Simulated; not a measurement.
Ta2O5:

```
Ta O
1.0
     3.40078    0.00000    0.00000
    -0.00806    3.86025    0.00000
    -0.69986   -0.10829    8.18171
Ta O
2 5
Cartesian
  1.3540 3.7874 4.4039
  2.3994 -0.0731 8.0193
  1.4317 -0.0825 6.3326
  3.0336 3.7603 3.5191
  1.5357 0.0221 0.8299
  1.2914 1.8456 4.4828
  2.6993 1.8519 7.8392
```

The cell comes from a database or a generator and needn't be the stable form of this composition.

* Program: an electronic-structure code
* Task: relaxation of cell and atoms
* Functional: PBEsol
* Potentials or basis: built-in PAW
* Cutoff: 420 eV (not typed: the program's choice for these potentials)
* k mesh: 8 × 7 × 4
* Occupations: fermi-dirac, width 0.05 eV
* Spin: no spin polarisation

At the start: volume 15.34 Å³/atom.

Q: Where does the relaxation end?

A: It ends after 24 steps and the volume is 13.78 Å³/atom (-10.2 %); space group C2/m (No. 12, to 0.05 Å).

The path:
```tsv
step	energy change (eV)	largest force (eV/Å)	volume (Å³)
1	0.0000	0.4311	107.41
2	-0.0799	0.1382	102.63
3	-0.0881	0.0894	102.48
4	-0.1539	0.2309	100.05
5	-0.3505	0.9103	96.99
6	-0.7208	1.5557	94.12
7	-0.9138	1.0835	94.30
8	-1.0100	0.5714	94.01
9	-1.0679	0.1329	95.65
10	-1.0772	0.0256	95.85
11	-1.0775	0.0061	95.89
12	-1.1557	0.0105	95.89
13	-1.1663	0.0556	96.35
14	-1.1668	0.0520	96.32
15	-1.1667	0.0129	96.36
16	-1.1668	0.0130	96.36
17	-1.1671	0.0185	96.36
18	-1.1670	0.0133	96.39
19	-1.1673	0.0170	96.38
20	-1.1675	0.0312	96.42
21	-1.1676	0.0012	96.43
22	-1.1714	0.0014	96.43
23	-1.1715	0.0023	96.48
24	-1.1718	0.0024	96.48
```

Final structure:
```
Ta O
1.0
     3.82886    0.00492   -0.27131
    -0.00349    3.86991    0.02097
    -1.44084   -0.06649    6.61281
Ta O
2 5
Direct
  0.55902 0.97900 0.46905
  0.85237 0.02100 0.05379
  0.70568 0.00000 0.76143
  0.01996 0.99880 0.39105
  0.39146 0.00120 0.13180
  0.55478 0.49374 0.46270
  0.85673 0.50626 0.06017
```

Caveat: the plane-wave basis is chosen anew once the cell has moved, so the energies of steps on either side of that aren't comparable; the pressure holds a Pulay correction of +0.7 GPa for the finite cutoff; the PAW data sets come from PBE, with cores solved anew for the run's functional, which leaves a small shift of forces and pressure.

Timing: a run of the PBEsol cell relaxation behind this (7 atoms in its input) needed 5.6 min of wall time on 4 threads of Arm Neoverse V2, with a peak memory of 0.65 GiB. Command: `dft run input.yaml --threads 4 --pin off --max-ram 11264MiB --backend cpu --events-out ev --progress --plain --runs-dir out`. The host was shared, so the time is rough. The program was a development build.
